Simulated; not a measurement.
## Single run: Rb2HfF6

Run with:

```bash
dft run input.yaml --threads 1 --pin off --max-ram 2560MiB --backend cpu --events-out ev --progress --plain --runs-dir out
```

Input:

```yaml
crystal:
  lattice:
    - [6.189952, 0.0, 0.0]
    - [-3.094976, 5.360656, 0.0]
    - [0.0, 0.0, 4.858921]
  atoms:
    - { symbol: Hf, position: [0.0, 0.0, 0.0] }
    - { symbol: F, position: [0.167, 0.833, 0.206] }
    - { symbol: F, position: [0.167, 0.334, 0.206] }
    - { symbol: F, position: [0.666, 0.833, 0.206] }
    - { symbol: F, position: [0.833, 0.167, 0.794] }
    - { symbol: F, position: [0.334, 0.167, 0.794] }
    - { symbol: F, position: [0.833, 0.666, 0.794] }
    - { symbol: Rb, position: [0.3333, 0.6667, 0.691] }
    - { symbol: Rb, position: [0.6667, 0.3333, 0.309] }
  symmetry: { tolerance: 0.0003 }
kpoints:
  mp_grid: { grid: [6, 6, 6], shift: [0, 0, 0] }
magnetization:
  spin_polarized: false
scf:
  occupations: { method: fermi_dirac, width: 0.0532 }
hamiltonian:
  pseudopotentials: { kind: paw }
  xc: r2scan
basis:
  ecutwfc: 500
  ecutrho_ratio: 12
output:
  forces: true
  stress: true
  eigenvalues: true
```

Origin of the cell: a database entry, scaled a little.

Output (shortened):

```
Warning: the atoms were moved onto the symmetric positions of the space group found under crystal.symmetry.tolerance 3.0e-4 (fractional; no operation is sought that the atoms, as they stand i […]
Pseudopotentials: kind: paw
Pseudopotential: Hf, paw, valence charge 26, recommended cutoff 500 eV (meta_gga), Hf.paw
Pseudopotential: F, paw, valence charge 7, recommended cutoff 500 eV (meta_gga), F.paw
Pseudopotential: Rb, paw, valence charge 9, recommended cutoff 500 eV (meta_gga), Rb.paw
Functional definition: r2SCAN
  exchange = r2scan_x(k0 = k0, k1 = k1, a1 = a1)
  correlation = r2scan_c
Crystal: 9 atoms, lattice volume = 161.230 Å³
Basis set: ecut = 500 eV, 4085 PW (Γ), exchange–correlation on 320×320×256 points (64 copies of the dense FFT grid, shifted against one another)
Bands: 52, of which v1, the nominal top of the filled ones, is band 43 counted from 1 (42 counted from 0)
[… 12 lines left out …]
Initial density: superposition of atomic densities (neutral atoms: chi_scale 0, normalization atom), corrected by the library's trained network
Functional: x = r2scan, c = r2scan; τ floored in thin density (d = 2e-4 eV/Å³)
SCF iter   1: F=—  HF=-27162.990817 eV  Δρ=8.54e-3  dr2=1.13e-1  dr2_τ=2.71e-1  defer=26
SCF iter   2: F=—  HF=-27163.089256 eV  Δρ=3.83e-3  dr2=9.31e-3  dr2_τ=3.70e-3  defer=150
SCF iter   3: F=—  HF=-27163.090504 eV  Δρ=1.89e-3  dr2=2.58e-3  dr2_τ=5.15e-4  defer=82
SCF iter   4: F=—  HF=-27163.090572 eV  Δρ=2.84e-4  dr2=1.24e-4  dr2_τ=3.13e-5  defer=82
SCF iter   5: F=—  HF=-27163.090477 eV  Δρ=1.51e-4  dr2=2.75e-5  dr2_τ=3.05e-6  defer=82
SCF iter   6: F=—  HF=-27163.090412 eV  Δρ=2.82e-5  dr2=1.37e-6  dr2_τ=1.88e-7  defer=82
SCF iter   7: F=-27163.090413 eV  HF=-27163.090413 eV  Δρ=8.57e-6  dr2=8.70e-8  dr2_τ=1.53e-8
SCF 1 converged in 7 iterations: F = -27163.090413 eV  dr2 = 8.70e-8
SCF converged after 7 iterations
Free energy (F): -27163.090413 eV
Harris-Foulkes:  -27163.090413 eV  (|F-HF|=4.81e-8)
Internal energy: -27163.090413 eV  (E = F + TS)
E sigma→0 (E₀):  -27163.090413 eV
Fermi energy:    5.182565 eV
--- Per-component energies (eV) ---
  E_band       = -730.226026
  E_kinetic    = 2048.434667
  E_local      = -13438.255647  (includes V_loc(G=0)·N_el)
  E_nonlocal   = -467.576718
  E_hartree    = 5700.437358
  E_xc         = -1008.184619
  E_vxc        = -1293.487885  (∫ρ·V_xc dr)
  E_paw        = -13436.752611  (= ΣΔE_a)
  E_vpaw       = 936.416320  (= ΣTr[D̂ρ^β])
  E_aug_tail   = -0.000060  (compensation charges beyond the density's cutoff)
  E_vtau       = 83.366562  (kinetic-family band-sum trace: ∫τ·v_τ [+ j·A + Jᵃ·Aᵃ] dr)
  E_ewald      = -6561.032102
  E_core_change = -0.160682  (= ΣΔE_core)
  E_smearing   = -0.000000  (= −TS)
  Σ components = -27163.090413   (vs F -27163.090413, Δ=0.00e0)
--- Forces (eV/Å), atoms counted from 1 ---
  atom   1  Hf    -0.000000     0.000000     0.000000
  atom   2  F     -0.894101     0.516209     0.083096
  atom   3  F      0.000000    -1.032418     0.083096
  atom   4  F      0.894101     0.516209     0.083096
  atom   5  F      0.894101    -0.516209    -0.083096
  atom   6  F     -0.894101    -0.516209    -0.083096
  atom   7  F      0.000000     1.032418    -0.083096
  atom   8  Rb     0.000000    -0.000000     0.057169
  atom   9  Rb    -0.000000     0.000000    -0.057169
  max |Σ_I F_I| component: 1.11e-16 eV/Å
--- Stress (GPa, compression-positive) ---
       -5.326669       0.000000       0.000000
        0.000000      -5.326669       0.000000
        0.000000       0.000000      -1.720346
  P = ⅓ Tr σ = -4.1246 GPa (-41.246 kbar)
```

Caveats: no spin-orbit coupling, though heavy elements are present.

It ran for 49 s on 1 thread of Arm Neoverse V1, with other jobs on the host, peak memory 2.4 GiB, from the program's own first density.
